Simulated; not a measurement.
Runs of the program on Ga. The structure is monoclinic, space group C2/c (No. 15). The conventional cell has a = 2.766 Å, b = 8.053 Å, c = 3.332 Å, α = 90.00°, β = 92.02°, γ = 90.00°. Ga (site symmetry 2) has 8 Ga at 2.69 to 2.92 Å as nearest neighbours. This isn't the form of Ga at room conditions, which is orthorhombic.

```tsv
task	level	cutoff (eV)	pressure (GPa)	V0 of scaled cells (Å³/atom)	B0 (GPa)	largest force (eV/Å)
band structure	LDA	256	-3.9	-	-	0.18
band structure	PBEsol	256	-1.9	-	-	(a)
equation of state	r2SCAN	-	-	18.11	64	-
equation of state	PBEsol	-	-	17.93	(b)	-
```

Alike in all rows: potentials or basis all-electron LAPW, scalar-relativistic; no spin polarisation; cell as given; k mesh 10 × 10 × 8; smearing fermi-dirac 0.05 eV; basis error allowed 0.001 eV/atom.

Task: Fill in the values left out.

Result: (a) 0.20; (b) 63.

Caveats: the cell was scaled at fixed shape and fractional positions, which overstates the stiffness of a crystal with free parameters, most of all of layers and chains (some runs).

Not every run made on this cell is shown here.

Wall time of the runs with 2 atoms in the input: PBEsol band structure, 54 s; LDA band structure, 57 s; PBEsol equation of state, 4.4 min; r2SCAN equation of state, 6.2 min. They ran on one thread of Intel Xeon at 2.7 GHz. Each time covers all that its run computed. The hosts were shared, and the program was a development build.
